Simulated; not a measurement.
Notes on a calculation: BiSe (rocksalt structure)

**What was measured.** A cell as deposited of cubic BiSe (space group Fm-3m), temperature not stated, from the Crystallography Open Database (1963), has a = 5.990 Å and 26.86 Å³/atom.

Computed with an electronic-structure code (plane waves, PAW, 420 eV cutoff): PBEsol, scalar-relativistic, no spin polarisation, 10×10×10 k-mesh, Gaussian smearing of 0.05 eV. The datasets are the program's generated set soft_2.

The start was a prototype's sites filled with these elements; the Crystallography Open Database holds the compound in this structure.

Starting cell, 1 % over the database's volume:

```
CELL_PARAMETERS angstrom
0.00000 3.00495 3.00495
3.00495 0.00000 3.00495
3.00495 3.00495 0.00000
ATOMIC_POSITIONS crystal
Bi 0.50000 0.50000 0.50000
Se 0.00000 0.00000 0.00000
```

The first steps of the search for zero pressure:

| run | level | k-mesh | kind | V (Å³/atom) | P (GPa) | gap on the mesh (eV) |
| --- | --- | --- | --- | --- | --- | --- |
| 1 | PBEsol | 10×10×10 | fixed cell | 27.13 | 1.7 | metal |
| 2 | PBEsol | 10×10×10 | fixed cell | 27.44 | 0.9 | metal |

Q: At which volume does PBEsol reach zero pressure?

A: 27.82 Å³/atom, about 2.5 % over the start.

The steps that followed:

| run | level | k-mesh | kind | V (Å³/atom) | P (GPa) | E − E(final) (meV/atom) | gap on the mesh (eV) |
| --- | --- | --- | --- | --- | --- | --- | --- |
| 3 | PBEsol | 10×10×10 | fixed cell | 27.82 | 0.0 | 0.0 | metal |

The cell is relaxed to zero pressure at this level.

The final structure (symmetry read at 0.01 Å). It takes space group Fm-3m (No. 225, cubic). The conventional cell has a = 6.060 Å, b = 6.060 Å, c = 6.060 Å, α = 90.00°, β = 90.00°, γ = 90.00°. Around Bi (site symmetry m-3m) lie 6 Se at 3.03 Å. Se (site symmetry m-3m) is surrounded by 6 Bi at 3.03 Å. (Neighbours are counted to 15 % beyond the shortest distance.)

At the final geometry the gap, band path included, is zero (metallic). The equation of state gives B0 = 63 GPa and B0′ = 4.6. Against the elements' standard states, run alike and uncorrected, the formation energy is -0.18 eV/atom. 

**Reading the result.**

With 31 valence electrons in the calculation's cell and no magnetic order, the bands, two electrons each, can't all be full or empty: band theory demands a metal.

**Against experiment.** PBEsol gives 6.060 Å and 27.82 Å³/atom, +3.5 % in volume (+1.2 % in length) from the database's cell. That is a large miss for PBEsol, or the entry is off. Spin–orbit coupling, left out, also moves the volume of such heavy elements' compounds.

Scalar-relativistic only: spin–orbit splittings of the heavy atoms' levels are missing. Spin polarisation wasn't tried.

Cost: 8 of the runs behind this (PBEsol single point; inputs of 2 atoms) took 1.5 to 5.9 s of wall time each (median 1.6 s), on 4 threads (processor not recorded). The program was a development build.
